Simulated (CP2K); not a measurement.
# HfO2 (P4_2/nmc) in CP2K: settings compared, part 2 of 2

CP2K 2026.2.

## (3) Band structure, LDA

Input file hfo2_bands.inp:

```
&GLOBAL
  PROJECT hfo2_bands
  RUN_TYPE ENERGY_FORCE
  PRINT_LEVEL LOW
&END GLOBAL
&FORCE_EVAL
  METHOD QS
  STRESS_TENSOR ANALYTICAL
  &DFT
    BASIS_SET_FILE_NAME BASIS_MOLOPT_UZH
    POTENTIAL_FILE_NAME GTH_POTENTIALS
    &MGRID
      CUTOFF 600
      REL_CUTOFF 60
      NGRIDS 4
    &END MGRID
    &QS
      METHOD GPW
      EPS_DEFAULT 1.0E-9
    &END QS
    &KPOINTS
      SCHEME MONKHORST-PACK 8 8 5
      GAMMA_CENTERED T
      SYMMETRY T
      SYMMETRY_BACKEND SPGLIB
    &END KPOINTS
    &SCF
      SCF_GUESS ATOMIC
      EPS_SCF 1.0E-6
      MAX_SCF 100
      ADDED_MOS 24
      CHOLESKY OFF
      EPS_EIGVAL 1.0E-7
      &DIAGONALIZATION ON
        ALGORITHM STANDARD
      &END DIAGONALIZATION
      &MIXING ON
        METHOD BROYDEN_MIXING
        ALPHA 0.4
        BETA 1.5
        NBUFFER 8
      &END MIXING
      &SMEAR ON
        METHOD FERMI_DIRAC
        ELECTRONIC_TEMPERATURE [K] 580.226
      &END SMEAR
    &END SCF
    &XC
      &XC_FUNCTIONAL
        &LDA_X
        &END LDA_X
        &LDA_C_PW
        &END LDA_C_PW
      &END XC_FUNCTIONAL
    &END XC
    &PRINT
      &KPOINTS ON
      &END KPOINTS
      &MULLIKEN ON
      &END MULLIKEN
      &MO ON
        ENERGIES T
        OCCUPATION_NUMBERS T
        &EACH
          QS_SCF 0
        &END EACH
        ADD_LAST NUMERIC
      &END MO
      &BAND_STRUCTURE
        FILE_NAME bands.bs
        ADDED_MOS 6
        &KPOINT_SET
          UNITS B_VECTOR
          NPOINTS 8
          SPECIAL_POINT GAMMA 0.00000000 0.00000000 0.00000000
          SPECIAL_POINT X 0.00000000 0.50000000 0.00000000
          SPECIAL_POINT M 0.50000000 0.50000000 0.00000000
          SPECIAL_POINT GAMMA 0.00000000 0.00000000 0.00000000
          SPECIAL_POINT Z 0.00000000 0.00000000 0.50000000
          SPECIAL_POINT R 0.00000000 0.50000000 0.50000000
          SPECIAL_POINT A 0.50000000 0.50000000 0.50000000
          SPECIAL_POINT Z 0.00000000 0.00000000 0.50000000
        &END KPOINT_SET
        &KPOINT_SET
          UNITS B_VECTOR
          NPOINTS 8
          SPECIAL_POINT X 0.00000000 0.50000000 0.00000000
          SPECIAL_POINT R 0.00000000 0.50000000 0.50000000
        &END KPOINT_SET
        &KPOINT_SET
          UNITS B_VECTOR
          NPOINTS 8
          SPECIAL_POINT M 0.50000000 0.50000000 0.00000000
          SPECIAL_POINT A 0.50000000 0.50000000 0.50000000
        &END KPOINT_SET
      &END BAND_STRUCTURE
    &END PRINT
  &END DFT
  &SUBSYS
    &CELL
      A 3.5580193300 0.0000000000 0.0000000000
      B 0.0000000000 3.5580193300 0.0000000000
      C 0.0000000000 0.0000000000 5.1718612100
      PERIODIC XYZ
    &END CELL
    &COORD
      SCALED
      Hf  0.0000000000 0.0000000000 0.0000000000
      Hf  0.5000000000 0.5000000000 0.5000000000
      O   0.0000000000 0.5000000000 0.1972078800
      O   0.5000000000 0.0000000000 0.3027921200
      O   0.5000000000 0.0000000000 0.8027921200
      O   0.0000000000 0.5000000000 0.6972078800
    &END COORD
    &KIND Hf
      BASIS_SET TZVP-MOLOPT-PBE-GTH-q12
      POTENTIAL GTH-PADE-q12
    &END KIND
    &KIND O
      BASIS_SET TZVP-MOLOPT-PBE-GTH-q6
      POTENTIAL GTH-PADE-q6
    &END KIND
    &PRINT
      &ATOMIC_COORDINATES ON
      &END ATOMIC_COORDINATES
      &CELL ON
      &END CELL
    &END PRINT
  &END SUBSYS
  &PRINT
    &FORCES ON
    &END FORCES
    &STRESS_TENSOR ON
    &END STRESS_TENSOR
  &END PRINT
&END FORCE_EVAL
```

Potentials or basis: GTH_POTENTIALS Hf GTH-PADE-q12, O GTH-PADE-q6; TZVP-MOLOPT-PBE-GTH basis.

The run is started by

```
> OMP_NUM_THREADS=1 mpirun -n 4 cp2k.psmp -i hfo2_bands.inp -o hfo2_bands.out
```

Results (log left out):

- Free energy: -4467.2626 eV
- Pressure: -26.8 GPa
- Largest force: 0.677 eV/Å
- Band gap on the k mesh: 4.57 eV, indirect (least direct gap 4.66 eV)
- Band gap along the path: 4.57 eV, indirect (least direct gap 4.66 eV)
- Mulliken charges: Hf +0.98; O -0.49 e

Forces on the atoms (eV/Å):
```
Hf   0.000  0.000  0.000
Hf   0.000  0.000  0.000
O    0.000  0.000 -0.677
O    0.000  0.000  0.677
O    0.000  0.000  0.677
O    0.000  0.000 -0.677
```

Stress tensor (GPa, compression positive):
```
-27.58   0.00   0.00
  0.00 -27.58   0.00
  0.00   0.00 -25.17
```

Levels at the corners of the path, in eV from the valence-band top:
| point | band 21 | band 22 | band 23 | band 24 | band 25 | band 26 | band 27 | band 28 |
| --- | --- | --- | --- | --- | --- | --- | --- | --- |
| Γ | -0.76 | -0.12 | -0.09 | -0.09 | 4.57 | 4.89 | 5.84 | 6.07 |
| X | -1.44 | -1.44 | -0.12 | -0.12 | 5.39 | 5.39 | 6.20 | 6.20 |
| M | -0.85 | -0.85 | -0.59 | -0.59 | 5.93 | 5.93 | 6.08 | 6.08 |
| Γ | -0.76 | -0.12 | -0.09 | -0.09 | 4.57 | 4.89 | 5.84 | 6.07 |
| Z | -0.63 | -0.63 | 0.00 | 0.00 | 5.24 | 5.24 | 5.92 | 5.92 |
| R | -1.38 | -1.38 | -0.95 | -0.95 | 5.20 | 5.20 | 5.56 | 5.56 |
| A | -1.47 | -1.47 | -0.09 | -0.09 | 6.10 | 6.10 | 6.63 | 6.63 |
| Z | -0.63 | -0.63 | 0.00 | 0.00 | 5.24 | 5.24 | 5.92 | 5.92 |
| X | -1.44 | -1.44 | -0.12 | -0.12 | 5.39 | 5.39 | 6.20 | 6.20 |
| R | -1.38 | -1.38 | -0.95 | -0.95 | 5.20 | 5.20 | 5.56 | 5.56 |
| M | -0.85 | -0.85 | -0.59 | -0.59 | 5.93 | 5.93 | 6.08 | 6.08 |
| A | -1.47 | -1.47 | -0.09 | -0.09 | 6.10 | 6.10 | 6.63 | 6.63 |

Caveat: Mulliken charges move with the basis; so large a pressure means that the cell lies far from this level's equilibrium, or that cutoff or potentials fall short; spin-orbit coupling is left out, which moves the levels of the heavy elements; the basis of atomic orbitals isn't converged, which shifts pressures, moduli and gaps. As with any semilocal functional, this LDA gap is likely too small.

## (4) Band structure, r2SCAN

Changes to hfo2_bands.inp since step 3:

```diff
@@ -10,7 +10,7 @@
     BASIS_SET_FILE_NAME BASIS_MOLOPT_UZH
-    POTENTIAL_FILE_NAME GTH_POTENTIALS
+    POTENTIAL_FILE_NAME POTENTIAL_UZH
     &MGRID
-      CUTOFF 600
+      CUTOFF 850
       REL_CUTOFF 60
-      NGRIDS 4
+      NGRIDS 5
     &END MGRID
@@ -18,3 +18,3 @@
       METHOD GPW
-      EPS_DEFAULT 1.0E-9
+      EPS_DEFAULT 1.0E-10
     &END QS
@@ -49,6 +49,6 @@
       &XC_FUNCTIONAL
-        &LDA_X
-        &END LDA_X
-        &LDA_C_PW
-        &END LDA_C_PW
+        &MGGA_X_R2SCAN
+        &END MGGA_X_R2SCAN
+        &MGGA_C_R2SCAN
+        &END MGGA_C_R2SCAN
       &END XC_FUNCTIONAL
@@ -68,8 +68,13 @@
       &END MO
+      &LOWDIN ON
+      &END LOWDIN
+      &HIRSHFELD ON
+        SHAPE_FUNCTION DENSITY
+      &END HIRSHFELD
       &BAND_STRUCTURE
         FILE_NAME bands.bs
-        ADDED_MOS 6
+        ADDED_MOS 2
         &KPOINT_SET
           UNITS B_VECTOR
-          NPOINTS 8
+          NPOINTS 6
           SPECIAL_POINT GAMMA 0.00000000 0.00000000 0.00000000
@@ -85,3 +90,3 @@
           UNITS B_VECTOR
-          NPOINTS 8
+          NPOINTS 6
           SPECIAL_POINT X 0.00000000 0.50000000 0.00000000
@@ -91,3 +96,3 @@
           UNITS B_VECTOR
-          NPOINTS 8
+          NPOINTS 6
           SPECIAL_POINT M 0.50000000 0.50000000 0.00000000
@@ -100,5 +105,4 @@
     &CELL
-      A 3.5580193300 0.0000000000 0.0000000000
-      B 0.0000000000 3.5580193300 0.0000000000
-      C 0.0000000000 0.0000000000 5.1718612100
+      ABC 3.5580193300 3.5580193300 5.1718612100
+      ALPHA_BETA_GAMMA 90.0000000000 90.0000000000 90.0000000000
       PERIODIC XYZ
@@ -106,17 +110,16 @@
     &COORD
-      SCALED
       Hf  0.0000000000 0.0000000000 0.0000000000
-      Hf  0.5000000000 0.5000000000 0.5000000000
-      O   0.0000000000 0.5000000000 0.1972078800
-      O   0.5000000000 0.0000000000 0.3027921200
-      O   0.5000000000 0.0000000000 0.8027921200
-      O   0.0000000000 0.5000000000 0.6972078800
+      Hf  1.7790096650 1.7790096650 2.5859306050
+      O   0.0000000000 1.7790096650 1.0199317849
+      O   1.7790096650 0.0000000000 1.5659988201
+      O   1.7790096650 0.0000000000 4.1519294251
+      O   0.0000000000 1.7790096650 3.6058623899
     &END COORD
     &KIND Hf
-      BASIS_SET TZVP-MOLOPT-PBE-GTH-q12
-      POTENTIAL GTH-PADE-q12
+      BASIS_SET TZVP-MOLOPT-SCAN-GTH-q12
+      POTENTIAL GTH-SCAN-q12
     &END KIND
     &KIND O
-      BASIS_SET TZVP-MOLOPT-PBE-GTH-q6
-      POTENTIAL GTH-PADE-q6
+      BASIS_SET TZVP-MOLOPT-SCAN-GTH-q6
+      POTENTIAL GTH-SCAN-q6
     &END KIND
@@ -127,2 +130,4 @@
       &END CELL
+      &SYMMETRY ON
+      &END SYMMETRY
     &END PRINT
```

Potentials or basis: POTENTIAL_UZH Hf GTH-SCAN-q12, O GTH-SCAN-q6; TZVP-MOLOPT-SCAN-GTH basis.

The run is started by

```
> OMP_NUM_THREADS=1 mpirun -n 4 cp2k.psmp -i hfo2_bands.inp -o hfo2_bands.out
```

It converged, with:

```yaml
Free_energy: -4450.6365 eV
Pressure: -4.7 GPa
Largest_force: 0.271 eV/Å
Band_gap_on_the_k_mesh: 5.20 eV, indirect (least direct gap 5.28 eV)
Band_gap_along_the_path: 5.20 eV, indirect (least direct gap 5.28 eV)
Mulliken_charges: Hf +2.33; O -1.16 e
Hirshfeld_charges: Hf +0.72; O -0.36 e
```

Forces in eV/Å, atoms in the order of the input:
```
Hf   0.000  0.000  0.000
Hf   0.000  0.000  0.000
O    0.000  0.000 -0.271
O    0.000  0.000  0.271
O    0.000  0.000  0.271
O    0.000  0.000 -0.271
```

Stress tensor (GPa, compression positive):
```
-5.07  0.00  0.00
 0.00 -5.07  0.00
 0.00  0.00 -3.81
```

Levels at the corners of the path, in eV from the valence-band top:
```tsv
point	band 21	band 22	band 23	band 24	band 25	band 26	band 27	band 28
Γ	-0.70	-0.16	-0.09	-0.09	5.20	5.20	6.43	6.57
X	-1.50	-1.50	-0.15	-0.15	5.56	5.56	6.59	6.59
M	-0.80	-0.80	-0.60	-0.60	6.24	6.24	6.53	6.53
Γ	-0.70	-0.16	-0.09	-0.09	5.20	5.20	6.43	6.57
Z	-0.67	-0.67	0.00	0.00	5.82	5.82	6.15	6.15
R	-1.44	-1.44	-0.98	-0.98	5.68	5.68	6.05	6.05
A	-1.47	-1.47	-0.10	-0.10	6.38	6.38	6.78	6.78
Z	-0.67	-0.67	0.00	0.00	5.82	5.82	6.15	6.15
X	-1.50	-1.50	-0.15	-0.15	5.56	5.56	6.59	6.59
R	-1.44	-1.44	-0.98	-0.98	5.68	5.68	6.05	6.05
M	-0.80	-0.80	-0.60	-0.60	6.24	6.24	6.53	6.53
A	-1.47	-1.47	-0.10	-0.10	6.38	6.38	6.78	6.78
```

Caveat: Mulliken charges move with the basis; spin-orbit coupling is left out, which moves the levels of the heavy elements; the basis of atomic orbitals isn't converged, which shifts pressures, moduli and gaps. r2SCAN opens gaps a little over a GGA but as a rule still falls short of measured ones.

## (5) Band structure, TB-mBJ

Changes to hfo2_bands.inp since step 4:

```diff
@@ -2,3 +2,3 @@
   PROJECT hfo2_bands
-  RUN_TYPE ENERGY_FORCE
+  RUN_TYPE ENERGY
   PRINT_LEVEL LOW
@@ -7,3 +7,2 @@
   METHOD QS
-  STRESS_TENSOR ANALYTICAL
   &DFT
@@ -18,3 +17,3 @@
       METHOD GPW
-      EPS_DEFAULT 1.0E-10
+      EPS_DEFAULT 1.0E-9
     &END QS
@@ -44,3 +43,3 @@
         METHOD FERMI_DIRAC
-        ELECTRONIC_TEMPERATURE [K] 580.226
+        ELECTRONIC_TEMPERATURE [K] 1160.452
       &END SMEAR
@@ -49,6 +48,6 @@
       &XC_FUNCTIONAL
-        &MGGA_X_R2SCAN
-        &END MGGA_X_R2SCAN
-        &MGGA_C_R2SCAN
-        &END MGGA_C_R2SCAN
+        &MGGA_X_TB09
+        &END MGGA_X_TB09
+        &LDA_C_PW
+        &END LDA_C_PW
       &END XC_FUNCTIONAL
@@ -68,7 +67,2 @@
       &END MO
-      &LOWDIN ON
-      &END LOWDIN
-      &HIRSHFELD ON
-        SHAPE_FUNCTION DENSITY
-      &END HIRSHFELD
       &BAND_STRUCTURE
@@ -105,4 +99,5 @@
     &CELL
-      ABC 3.5580193300 3.5580193300 5.1718612100
-      ALPHA_BETA_GAMMA 90.0000000000 90.0000000000 90.0000000000
+      A 3.5580193300 0.0000000000 0.0000000000
+      B 0.0000000000 3.5580193300 0.0000000000
+      C 0.0000000000 0.0000000000 5.1718612100
       PERIODIC XYZ
@@ -110,16 +105,17 @@
     &COORD
+      SCALED
       Hf  0.0000000000 0.0000000000 0.0000000000
-      Hf  1.7790096650 1.7790096650 2.5859306050
-      O   0.0000000000 1.7790096650 1.0199317849
-      O   1.7790096650 0.0000000000 1.5659988201
-      O   1.7790096650 0.0000000000 4.1519294251
-      O   0.0000000000 1.7790096650 3.6058623899
+      Hf  0.5000000000 0.5000000000 0.5000000000
+      O   0.0000000000 0.5000000000 0.1972078800
+      O   0.5000000000 0.0000000000 0.3027921200
+      O   0.5000000000 0.0000000000 0.8027921200
+      O   0.0000000000 0.5000000000 0.6972078800
     &END COORD
     &KIND Hf
-      BASIS_SET TZVP-MOLOPT-SCAN-GTH-q12
-      POTENTIAL GTH-SCAN-q12
+      BASIS_SET TZVP-MOLOPT-PBE-GTH-q12
+      POTENTIAL GTH-PBE-q12
     &END KIND
     &KIND O
-      BASIS_SET TZVP-MOLOPT-SCAN-GTH-q6
-      POTENTIAL GTH-SCAN-q6
+      BASIS_SET TZVP-MOLOPT-PBE-GTH-q6
+      POTENTIAL GTH-PBE-q6
     &END KIND
@@ -137,4 +133,2 @@
     &END FORCES
-    &STRESS_TENSOR ON
-    &END STRESS_TENSOR
   &END PRINT
```

Potentials or basis: POTENTIAL_UZH Hf GTH-PBE-q12, O GTH-PBE-q6; TZVP-MOLOPT-PBE-GTH basis.

The run is started by

```
> OMP_NUM_THREADS=1 mpirun -n 4 cp2k.psmp -i hfo2_bands.inp -o hfo2_bands.out
```

The run converged. Its results:

```
Band gap on the k mesh  : 5.06 eV, indirect (least direct gap 5.14 eV)
Band gap along the path : 5.06 eV, indirect (least direct gap 5.14 eV)
Mulliken charges        : Hf +3.00; O -1.50 e
```

Levels at the corners of the path, in eV from the valence-band top:
```
point  band 21  band 22  band 23  band 24  band 25  band 26  band 27  band 28
    Γ    -0.73    -0.18    -0.09    -0.09     5.06     5.18     6.37     6.52
    X    -1.53    -1.53    -0.16    -0.16     5.48     5.48     6.51     6.51
    M    -0.84    -0.84    -0.59    -0.59     6.21     6.21     6.48     6.48
    Γ    -0.73    -0.18    -0.09    -0.09     5.06     5.18     6.37     6.52
    Z    -0.71    -0.71     0.00     0.00     5.71     5.71     6.09     6.09
    R    -1.47    -1.47    -1.01    -1.01     5.60     5.60     5.95     5.95
    A    -1.49    -1.49    -0.11    -0.11     6.34     6.34     6.74     6.74
    Z    -0.71    -0.71     0.00     0.00     5.71     5.71     6.09     6.09
    X    -1.53    -1.53    -0.16    -0.16     5.48     5.48     6.51     6.51
    R    -1.47    -1.47    -1.01    -1.01     5.60     5.60     5.95     5.95
    M    -0.84    -0.84    -0.59    -0.59     6.21     6.21     6.48     6.48
    A    -1.49    -1.49    -0.11    -0.11     6.34     6.34     6.74     6.74
```

Caveat: Mulliken charges move with the basis; this is a model potential without an energy functional, so only levels have meaning; the potentials were made for another functional, which shifts forces and pressure; spin-orbit coupling is left out, which moves the levels of the heavy elements; the basis of atomic orbitals isn't converged, which shifts pressures, moduli and gaps.

## (6) Summary

| level | potentials or basis | smearing | EPS_DEFAULT | NGRIDS | points a segment of the path (NPOINTS) | bands added on the path | CUTOFF of the grids | gap on the mesh (eV) | pressure (GPa) | largest force (eV/Å) |
| --- | --- | --- | --- | --- | --- | --- | --- | --- | --- | --- |
| PBEsol | POTENTIAL_UZH Hf GTH-PBE-q12, O GTH-PBE-q6; TZVP-MOLOPT-PBE-GTH basis | fermi-dirac 0.1 eV | 1.0E-9 | 5 | 8 | 6 | 600 Ry | 4.76 | -2.5 | 0.07 |
| LDA | GTH_POTENTIALS Hf GTH-PADE-q12, O GTH-PADE-q6; TZVP-MOLOPT-PBE-GTH basis | fermi-dirac 0.05 eV | 1.0E-9 | 4 | 8 | 6 | 600 Ry | 4.57 | -26.8 | 0.68 |
| r2SCAN | POTENTIAL_UZH Hf GTH-SCAN-q12, O GTH-SCAN-q6; TZVP-MOLOPT-SCAN-GTH basis | fermi-dirac 0.05 eV | 1.0E-10 | 5 | 6 | 2 | 850 Ry | 5.20 | -4.7 | 0.27 |
| TB-mBJ | POTENTIAL_UZH Hf GTH-PBE-q12, O GTH-PBE-q6; TZVP-MOLOPT-PBE-GTH basis | fermi-dirac 0.1 eV | 1.0E-9 | 5 | 6 | 2 | 850 Ry | 5.06 | - | - |

Alike in all rows: task band structure; no spin polarisation; cell as given; k mesh 8 × 8 × 5.

Caveats: spin-orbit coupling is left out, which moves the levels of the heavy elements; the basis of atomic orbitals isn't converged, which shifts pressures, moduli and gaps; the potentials were made for another functional, which shifts forces and pressure (some runs); so large a pressure means that the cell lies far from this level's equilibrium, or that cutoff or potentials fall short (some runs); this is a model potential without an energy functional, so only levels have meaning (some runs).

Total energies depend on the potentials used, so only differences within one code and one set of settings carry meaning.
